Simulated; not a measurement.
# CaZn under changes of volume

One of the cells (29.467 Å³/atom); the others are scaled copies at fixed shape and fractional positions:

```xyz
2
Lattice="0.0000 3.0887 3.0887 3.0887 0.0000 3.0887 3.0887 3.0887 0.0000" Properties=species:S:1:pos:R:3 pbc="T T T"
Zn    3.0887    3.0887    3.0887
Ca    0.0000    0.0000    0.0000
```

The cell comes from a database or a generator and needn't be the stable form of this composition.

```yaml
Program: an electronic-structure code
Functional: PBE
Potentials_or_basis: built-in PAW
Cutoff: "420 eV (not typed: the program's choice for these potentials)"
k_mesh: 8 × 8 × 8
Occupations: fermi-dirac, width 0.05 eV
Spin: no spin polarisation
```

```tsv
volume (Å³/atom)	energy over the lowest point (meV/atom)	pressure (GPa)
27.699	6.94	1.6
28.288	2.34	0.9
28.877	?	?
29.467	0.00	-0.2
30.056	1.82	-0.7
30.646	5.36	-1.2
31.235	10.48	-1.6
```

Task: What does the run at 28.877 Å³/atom give?

Result: Energy over the lowest point 0.11 meV/atom; pressure 0.3 GPa.

Worked out: A Birch-Murnaghan fit of order 3 (a polynomial in V^(-2/3)) to the other rows has its minimum at 29.20 Å³/atom with B0 = V·E''(V) = 27 GPa and B' = 4.1. It gives 0.11 meV/atom at 28.877 Å³/atom, against the run's 0.11, and -dE/dV = 0.3 GPa, against 0.3.

Energies are extrapolated to zero smearing.

Time and hardware: 7 timed runs behind this (PBE single point; inputs of 2 atoms) took 0.54 to 0.72 s of wall time each (median 0.57 s), on 2 threads of Intel Xeon 6975P-C (Granite Rapids). Launch command: `dft run input.yaml --threads 2 --pin off --max-ram 5120MiB --backend cpu --events-out ev --progress --plain --runs-dir out`. The hosts were shared, so the times are rough. The program was a development build.
